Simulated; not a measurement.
## What a change of settings does to a run on YbPb

The cell is COD entry 1537924, as deposited and not checked against the literature; nothing was relaxed. The listed cell was then made from it by scaling, straining or moving an atom.

First run: DFT, PBE, all-electron LAPW, scalar-relativistic.

Command: `dft run input.yaml --threads 1 --pin off --max-ram 3072MiB --backend cpu --events-out ev --progress --plain --runs-dir out` The run took 73 s on 1 thread of Arm Neoverse V1, with other jobs on the host.

```yaml
crystal:
  lattice:
    - [3.5602121137, 0.0, 0.0]
    - [0.0, 3.5602121137, 0.0]
    - [0.0, 0.0, 4.53186]
  atoms:
    - { symbol: Yb, position: [0.5, 0.5, 0.5] }
    - { symbol: Pb, position: [0.0, 0.0, 0.0] }
kpoints:
  mp_grid: { grid: [9, 9, 8] }
scf:
  occupations: { method: fermi_dirac, width: 0.05 }
hamiltonian:
  xc: pbe
  pseudopotentials: { kind: all_electron, lapw: { basis_error: 0.00025 } }
output:
  forces: true
  stress: true
  eigenvalues: true
```

Result: converged; pressure 0.82 GPa; no gap on the k mesh; 18 SCF iterations.

Semilocal functionals without a Hubbard term describe localised f shells poorly; where the shell is localised, the real material differs.

No spin–orbit coupling, which matters for the heavy atoms here.

The input is then changed:

```diff
@@ -5,16 +5,20 @@
     - [0.0, 0.0, 4.53186]
   atoms:
-    - { symbol: Yb, position: [0.5, 0.5, 0.5] }
-    - { symbol: Pb, position: [0.0, 0.0, 0.0] }
+    - { symbol: Yb, position: [0.5, 0.5, 0.5], spin: 0.2 }
+    - { symbol: Pb, position: [0.0, 0.0, 0.0], spin: 0.2 }
 kpoints:
   mp_grid: { grid: [9, 9, 8] }
 scf:
   occupations: { method: fermi_dirac, width: 0.05 }
+  mixing: { algorithm: anderson, beta: 0.7 }
 hamiltonian:
   xc: pbe
   pseudopotentials: { kind: all_electron, lapw: { basis_error: 0.00025 } }
+  dispersion: d3bj
 output:
   forces: true
   stress: true
   eigenvalues: true
+magnetization:
+  spin_polarized: true
```

Problem. What does the second run give?

Solution. It converged; pressure -1.55 GPa; moment 0.00 μB; 43 SCF iterations.
